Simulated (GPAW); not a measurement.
# Pb (Fm-3m) in GPAW: notebook

The runs below take Pb through relaxation of cell and atoms, with revPBE+D4, BLYP+D3(BJ), BLYP+D4.

All numbers are computed with GPAW 26.7.0; they aren't measurements. Logs are shortened: lines on timing, memory, paths and dates and some standing lists are left out, and cuts for length are marked. The log counts tension as positive stress, the text compression.

## (1) Starting point

The structure is cubic, space group Fm-3m (No. 225). The conventional cell has a = 4.950 Å, b = 4.950 Å, c = 4.950 Å, α = 90.00°, β = 90.00°, γ = 90.00°. Pb (site symmetry m-3m) has 12 Pb at 3.50 Å as nearest neighbours.

## (2) Relaxation of cell and atoms, revPBE+D4

The input, run.py:

```python
from ase.calculators.mixing import SumCalculator
from ase.filters import FrechetCellFilter
from ase.io import read, write
from ase.optimize import LBFGS
from dftd4.ase import DFTD4
from gpaw import GPAW, PW

atoms = read('POSCAR')

calc = GPAW(mode=PW(600),
            xc='revPBE',
            kpts={'size': (9, 9, 9), 'gamma': True},
            occupations={'name': 'fermi-dirac', 'width': 0.05},
            nbands=14,
            convergence={'density': 1e-05, 'forces': 0.0001},
            maxiter=150,
            txt='gpaw.txt')
atoms.calc = SumCalculator([calc, DFTD4(method='revpbe')])
opt = LBFGS(FrechetCellFilter(atoms), trajectory='relax.traj', logfile='-')
done = opt.run(fmax=0.01, steps=100)
calc.write('gs.gpw')
write('result.traj', atoms)
print('Converged:', done)
print('Cell:', atoms.cell.cellpar().round(4))
print('Volume:', round(atoms.get_volume(), 4))
print(atoms.get_scaled_positions().round(5))
```

The input, POSCAR:

```
Pb
1.0
    0.0000000000      2.4750200000      2.4750200000
    2.4750200000      0.0000000000      2.4750200000
    2.4750200000      2.4750200000      0.0000000000
Pb
1
Direct
    0.0000000000      0.0000000000      0.0000000000
```

Potentials or basis: the program's PAW data sets (release 1.2.1) made for this functional, pw.

Launch:

```sh
> OMP_NUM_THREADS=1 python run.py
```

gpaw.txt:

```text
__  _  _
 | _ |_)|_||  |
 |__||  | ||/\| - 26.7.0

Input parameters:
  mode=PW(ecut=600.0),
  convergence={'density': 1e-05, 'forces': 0.0001},
  kpts=MonkhorstPack(size=(9, 9, 9), gamma=True),
  maxiter=150,
  nbands=14,
  occupations=Occupations(name='fermi-dirac', width=0.05),
  xc=XC(name='revPBE')

Diagonalizing LCAO Hamiltonian
Converting LCAO to pw mode

       Pb

Atoms  # Å, Bohr magnetons
|   | symbol |        x |        y |        z |    initial magnetic moments |
|---|--------|----------|----------|----------|-----------------------------|
| 0 |     Pb | 0.000000 | 0.000000 | 0.000000 | ( 0.0000,  0.0000,  0.0000) |

Unit cell  # Å
| periodic |        x |        y |        z |  lengths |    angles |
|----------|----------|----------|----------|----------|-----------|
|      yes | 0.000000 | 2.475020 | 2.475020 | 3.500207 | 60.000000 |
|      yes | 2.475020 | 0.000000 | 2.475020 | 3.500207 | 60.000000 |
|      yes | 2.475020 | 2.475020 | 0.000000 | 3.500207 | 60.000000 |

Number of symmetries: 48
Symmetry operations  # r_c * U_cc + t_c -> r_c
|    | kind |            matrix            |
|----|------|------------------------------|
|  0 |  σ   |  1, 0, 0,  1, 0,-1,  1,-1, 0 |
|  1 |  C2  |  1, 0, 0,  1,-1, 0,  1, 0,-1 |
|  2 |  E   |  1, 0, 0,  0, 1, 0,  0, 0, 1 |
|  3 |  σ   |  1, 0, 0,  0, 0, 1,  0, 1, 0 |
|  4 |  C4  |  1, 0,-1,  1, 0, 0,  1,-1, 0 |
|  5 |  S6  |  1, 0,-1,  1,-1, 0,  1, 0, 0 |
|  6 |  σ   |  1, 0,-1,  0, 1,-1,  0, 0,-1 |
|  7 |  C3  |  1, 0,-1,  0, 0,-1,  0, 1,-1 |
|  8 |  S6  |  1,-1, 0,  1, 0, 0,  1, 0,-1 |
|  9 |  C4  |  1,-1, 0,  1, 0,-1,  1, 0, 0 |
| 10 |  C3  |  1,-1, 0,  0,-1, 1,  0,-1, 0 |
| 11 |  σ   |  1,-1, 0,  0,-1, 0,  0,-1, 1 |
| 12 |  σ   |  0, 1, 0,  1, 0, 0,  0, 0, 1 |
| 13 |  C4  |  0, 1, 0,  0, 1,-1, -1, 1, 0 |
| 14 |  C3  |  0, 1, 0,  0, 0, 1,  1, 0, 0 |
| 15 |  S6  |  0, 1, 0, -1, 1, 0,  0, 1,-1 |
| 16 |  C2  |  0, 1,-1,  1, 0,-1,  0, 0,-1 |
[... 17 lines left out ...]
| 34 |  S4  |  0,-1, 0,  0,-1, 1,  1,-1, 0 |
| 35 |  C2  |  0,-1, 0, -1, 0, 0,  0, 0,-1 |
| 36 |  C2  | -1, 1, 0,  0, 1, 0,  0, 1,-1 |
| 37 |  S6  | -1, 1, 0,  0, 1,-1,  0, 1, 0 |
| 38 |  S4  | -1, 1, 0, -1, 0, 1, -1, 0, 0 |
| 39 |  C3  | -1, 1, 0, -1, 0, 0, -1, 0, 1 |
| 40 |  S6  | -1, 0, 1,  0, 0, 1,  0,-1, 1 |
| 41 |  C2  | -1, 0, 1,  0,-1, 1,  0, 0, 1 |
| 42 |  C3  | -1, 0, 1, -1, 1, 0, -1, 0, 0 |
| 43 |  S4  | -1, 0, 1, -1, 0, 0, -1, 1, 0 |
| 44 |  C2  | -1, 0, 0,  0, 0,-1,  0,-1, 0 |
| 45 |  i   | -1, 0, 0,  0,-1, 0,  0, 0,-1 |
| 46 |  σ   | -1, 0, 0, -1, 1, 0, -1, 0, 1 |
| 47 |  C2  | -1, 0, 0, -1, 0, 1, -1, 1, 0 |

BZ-sampling:
  Number of BZ points: 729
  Number of IBZ points: 35

  Monkhorst-Pack size: [9, 9, 9]
  Monkhorst-Pack shift: [0, 0, 0]

K-points  # in reciprocal-cell coordinates
|     |                                coordinates |     weight |
|-----|--------------------------------------------|------------|
|   0 | (  0.00000000,   0.00000000,   0.00000000) | 0.00137174 |
|   1 | (  0.11111111,   0.11111111,   0.00000000) | 0.00823045 |
|   2 | (  0.11111111,   0.11111111,   0.11111111) | 0.01097394 |
|   3 | (  0.22222222,   0.11111111,   0.11111111) | 0.01646091 |
|   4 | (  0.22222222,   0.22222222,   0.00000000) | 0.00823045 |
|   5 | (  0.22222222,   0.22222222,   0.11111111) | 0.03292181 |
|   6 | (  0.22222222,   0.22222222,   0.22222222) | 0.01097394 |
|   7 | (  0.33333333,   0.22222222,   0.11111111) | 0.03292181 |
|   8 | (  0.33333333,   0.22222222,   0.22222222) | 0.03292181 |
|   9 | (  0.33333333,   0.33333333,  -0.33333333) | 0.01646091 |
| ... |                                            |            |
|  34 | (  0.44444444,   0.44444444,   0.44444444) | 0.01097394 |

Plane wave coefficients: 1022
Cutoff: 600.0 eV

Spin-components: 1 (collinear spins)
Bands:           14
Projectors:      6
Spin-degeneracy: 2
Datatype:        complex128

Parallelization:
  kpt:    1
  domain: 1
  band:   1

Density:
  Valence electrons: 14.0
  Components: 1
  Grid points: [20 20 20]
  Charge: 0.0  # |e|

Potential:
  Grid points: [20 20 20]

species:
  Pb:
    name:    Lead
    Z:       82.0
    valence: 14
    core:    68
    charge:  0.0  # [|e|]
    compensation charges:
      type: gauss
      rc: 0.38  # [Å]
      lmax: 2
    cutoffs:
      filter: 2.36  # [Å]
      core: 2.43  # [Å]
    projectors
    | kind |    occ | energy [eV] | rcut [Å] |
    |------|--------|-------------|----------|
    |   6s |  2.000 |     -11.901 |    1.259 |
    |   6p |  2.000 |      -3.435 |    1.275 |
    |   5d | 10.000 |     -21.184 |    1.217 |
    |    s |        |      15.310 |    1.259 |
[... 118 lines left out ...]
|      yes | 0.000000 | 2.475545 |  2.475545 | 3.500949 | 60.000000 |
|      yes | 2.475545 | 0.000000 |  2.475545 | 3.500949 | 60.000000 |
|      yes | 2.475545 | 2.475545 | -0.000000 | 3.500949 | 60.000000 |

Number of symmetries: 48
Symmetry operations  # r_c * U_cc + t_c -> r_c
|    | kind |            matrix            |
|----|------|------------------------------|
|  0 |  σ   |  1, 0, 0,  1, 0,-1,  1,-1, 0 |
|  1 |  C2  |  1, 0, 0,  1,-1, 0,  1, 0,-1 |
|  2 |  E   |  1, 0, 0,  0, 1, 0,  0, 0, 1 |
|  3 |  σ   |  1, 0, 0,  0, 0, 1,  0, 1, 0 |
|  4 |  C4  |  1, 0,-1,  1, 0, 0,  1,-1, 0 |
|  5 |  S6  |  1, 0,-1,  1,-1, 0,  1, 0, 0 |
|  6 |  σ   |  1, 0,-1,  0, 1,-1,  0, 0,-1 |
|  7 |  C3  |  1, 0,-1,  0, 0,-1,  0, 1,-1 |
|  8 |  S6  |  1,-1, 0,  1, 0, 0,  1, 0,-1 |
|  9 |  C4  |  1,-1, 0,  1, 0,-1,  1, 0, 0 |
| 10 |  C3  |  1,-1, 0,  0,-1, 1,  0,-1, 0 |
| 11 |  σ   |  1,-1, 0,  0,-1, 0,  0,-1, 1 |
| 12 |  σ   |  0, 1, 0,  1, 0, 0,  0, 0, 1 |
| 13 |  C4  |  0, 1, 0,  0, 1,-1, -1, 1, 0 |
| 14 |  C3  |  0, 1, 0,  0, 0, 1,  1, 0, 0 |
| 15 |  S6  |  0, 1, 0, -1, 1, 0,  0, 1,-1 |
| 16 |  C2  |  0, 1,-1,  1, 0,-1,  0, 0,-1 |
[... 17 lines left out ...]
| 34 |  S4  |  0,-1, 0,  0,-1, 1,  1,-1, 0 |
| 35 |  C2  |  0,-1, 0, -1, 0, 0,  0, 0,-1 |
| 36 |  C2  | -1, 1, 0,  0, 1, 0,  0, 1,-1 |
| 37 |  S6  | -1, 1, 0,  0, 1,-1,  0, 1, 0 |
| 38 |  S4  | -1, 1, 0, -1, 0, 1, -1, 0, 0 |
| 39 |  C3  | -1, 1, 0, -1, 0, 0, -1, 0, 1 |
| 40 |  S6  | -1, 0, 1,  0, 0, 1,  0,-1, 1 |
| 41 |  C2  | -1, 0, 1,  0,-1, 1,  0, 0, 1 |
| 42 |  C3  | -1, 0, 1, -1, 1, 0, -1, 0, 0 |
| 43 |  S4  | -1, 0, 1, -1, 0, 0, -1, 1, 0 |
| 44 |  C2  | -1, 0, 0,  0, 0,-1,  0,-1, 0 |
| 45 |  i   | -1, 0, 0,  0,-1, 0,  0, 0,-1 |
| 46 |  σ   | -1, 0, 0, -1, 1, 0, -1, 0, 1 |
| 47 |  C2  | -1, 0, 0, -1, 0, 1, -1, 1, 0 |

BZ-sampling:
  Number of BZ points: 729
  Number of IBZ points: 35

  Monkhorst-Pack size: [9, 9, 9]
  Monkhorst-Pack shift: [0, 0, 0]

K-points  # in reciprocal-cell coordinates
|     |                                coordinates |     weight |
|-----|--------------------------------------------|------------|
|   0 | (  0.00000000,   0.00000000,   0.00000000) | 0.00137174 |
|   1 | (  0.11111111,   0.11111111,   0.00000000) | 0.00823045 |
|   2 | (  0.11111111,   0.11111111,   0.11111111) | 0.01097394 |
|   3 | (  0.22222222,   0.11111111,   0.11111111) | 0.01646091 |
|   4 | (  0.22222222,   0.22222222,   0.00000000) | 0.00823045 |
|   5 | (  0.22222222,   0.22222222,   0.11111111) | 0.03292181 |
|   6 | (  0.22222222,   0.22222222,   0.22222222) | 0.01097394 |
|   7 | (  0.33333333,   0.22222222,   0.11111111) | 0.03292181 |
|   8 | (  0.33333333,   0.22222222,   0.22222222) | 0.03292181 |
|   9 | (  0.33333333,   0.33333333,  -0.33333333) | 0.01646091 |
| ... |                                            |            |
|  34 | (  0.44444444,   0.44444444,   0.44444444) | 0.01097394 |

Plane wave coefficients: 1022
Cutoff: 600.0 eV

Spin-components: 1 (collinear spins)
Bands:           14
Projectors:      6
Spin-degeneracy: 2
Datatype:        complex128

Parallelization:
  kpt:    1
  domain: 1
  band:   1

Density:
  Valence electrons: 14.0
  Components: 1
  Grid points: [20 20 20]
  Charge: 0.0  # |e|

Potential:
  Grid points: [20 20 20]

species:
  Pb:
    name:    Lead
    Z:       82.0
    valence: 14
    core:    68
    charge:  0.0  # [|e|]
    compensation charges:
      type: gauss
      rc: 0.38  # [Å]
      lmax: 2
    cutoffs:
      filter: 2.36  # [Å]
      core: 2.43  # [Å]
    projectors
    | kind |    occ | energy [eV] | rcut [Å] |
    |------|--------|-------------|----------|
    |   6s |  2.000 |     -11.901 |    1.259 |
    |   6p |  2.000 |      -3.435 |    1.275 |
    |   5d | 10.000 |     -21.184 |    1.217 |
    |    s |        |      15.310 |    1.259 |
    |    p |        |      23.776 |    1.275 |
    |    d |        |       6.028 |    1.217 |

    Using partial waves for Pb as LCAO basis

Reference energy: -567285.583027  # eV

eigensolver:
  PPCG
  Converge bands: occupied
  niter=2

density mixing:
  MSR1-Mixer
  Pratt-step length: 0.05
  Maximum mixing coefficient: 0.75
  Old densities: 10
  SVD Regularization: 0.005
  Good broyden scale: 1.0
  Trust region scale: 1.0
  Backstep threshold: 4.0
  History deletion threshold: 6.0
  Fourier metric: weight=20.0, sigma=0.015

occupation numbers:
  Fermi-Dirac:
    width: 0.0500  # eV

poisson solver:
  ecut: 4800.0  # eV

xc functional:
  name: revPBE with 2 nearest neighbor stencil

convergence criteria:
- Maximum integral of absolute [dens]ity change: 1e-05 electrons / valence electron
- Maximum change in the atomic [forces] across last 2 cycles: 0.0001 eV/Ang OR
Maximum error relative to the maximum force is below inf
- Maximum [total energy] change in last 3 cyles: 0.0005 eV / valence electron
- Maximum integral of absolute [eigenst]ate change: 4e-08 eV^2 / valence electron
maximum number of iterations: 150

SCF iterations
|iter     | |      energy | eigst |  dens |force |
|---------|-|-------------|-------|-------|------|
|iter:   1| |   -3.492014 | -4.12 |       |      |
|iter:   2| |   -3.492010 | -6.24 | -3.41 |      |
|iter:   3| |   -3.491994c| -5.86 | -3.45 |      |
|iter:   4| |   -3.491995c| -6.88 | -4.14 |      |
|iter:   5| |   -3.491995c| -6.84 | -4.44 |      |
|iter:   6| |   -3.491995c| -8.09c| -5.33c|      |
|iter:   7| |   -3.491995c| -8.78c| -5.85c|-22.54c|

Converged in 7 steps
Energy contributions relative to reference atoms: (reference = -567285.583027)

Energy contributions:
  Kinetic:          10.050839
  Coulomb:          -9.957867
  Zero:             -0.002884
  External:          0.000000
  Xc:               -3.580524
  Entropy:          -0.003119
  Spinorbit:         0.000000
  ----------------------------
  Free energy:      -3.493555
  Extrapolated:     -3.491995

dipole moment: (-20.893294, -20.893294, -20.893294)  # |e|*Ang

Fermi level: 7.546
Eigenvalues  # (at kpt = [0.000, 0.000, 0.000])
| band index |      eig [eV] | occ [0-2] |
|------------|---------------|-----------|
|          0 |        -9.413 |     2.000 |
|          1 |        -9.413 |     2.000 |
|          2 |        -9.413 |     2.000 |
|          3 |        -9.274 |     2.000 |
|          4 |        -9.274 |     2.000 |
|          5 |        -3.985 |     2.000 |
|          6 |        15.101 |     0.000 |
|          7 |        15.101 |     0.000 |
|          8 |        15.101 |     0.000 |
|          9 |        17.509 |     0.000 |
|         10 |        19.100 |     0.000 |
|         11 |        20.158 |     0.000 |
|         12 |        20.158 |     0.000 |
|         13 |        20.158 |     0.000 |

No gap
No difference between direct/indirect transitions

Stress tensor  # eV/Ang^3
|         x |         y |         z |
|-----------|-----------|-----------|
| -0.019553 |  0.000000 |  0.000000 |
|  0.000000 | -0.019553 |  0.000000 |
|  0.000000 |  0.000000 | -0.019553 |

Forces  # eV/Ang
|       x |        y |        z |
|---------|----------|----------|
| 0.00000 | -0.00000 | -0.00000 |  # Pb   0

# Writing to gs.gpw (mode='')
```

Run time: 13 s. Hardware: 1 thread of Arm Neoverse V1, shared host; peak memory 0.15 GiB.

What came out:

| Item | Value |
| --- | --- |
| Free energy | -4.0905 eV |
| Relaxed volume | 30.34 Å³/atom |
| Relaxed cell | a = 3.501 Å, b = 3.501 Å, c = 3.501 Å, α = 60.00°, β = 60.00°, γ = 60.00° |
| Space group after relaxing (to 0.05 Å) | Fm-3m (No. 225) |
| Energy gained by relaxing | 0.0 meV/atom |
| Ionic steps | 2 |
| Pressure after relaxing | 0.0 GPa |
| Band gap on the k mesh | none (metal or under the smearing width) |
| Dispersion energy per atom | -0.597 eV |

Final structure:
```cif
data_structure
_symmetry_space_group_name_H-M 'P 1'
_symmetry_Int_Tables_number 1
_cell_length_a 3.5009
_cell_length_b 3.5009
_cell_length_c 3.5009
_cell_angle_alpha 60.000
_cell_angle_beta 60.000
_cell_angle_gamma 60.000
_cell_volume 30.34
loop_
_atom_site_label
_atom_site_type_symbol
_atom_site_fract_x
_atom_site_fract_y
_atom_site_fract_z
_atom_site_occupancy
Pb1 Pb 0.00000 0.00000 0.00000 1
```

Levels at points of the mesh, in eV from the Fermi level:
| k point | band 4 | band 5 | band 6 | band 7 | band 8 | band 9 | band 10 |
| --- | --- | --- | --- | --- | --- | --- | --- |
| (0.00, 0.00, 0.00) | -16.82 | -16.82 | -11.53 | 7.55 | 7.55 | 7.55 | 9.96 |

Caveat: the real-space grid changes only in steps as the cell moves; pairwise dispersion overbinds metals, which lowers pressure and volume.

[end of part 1 of 2]
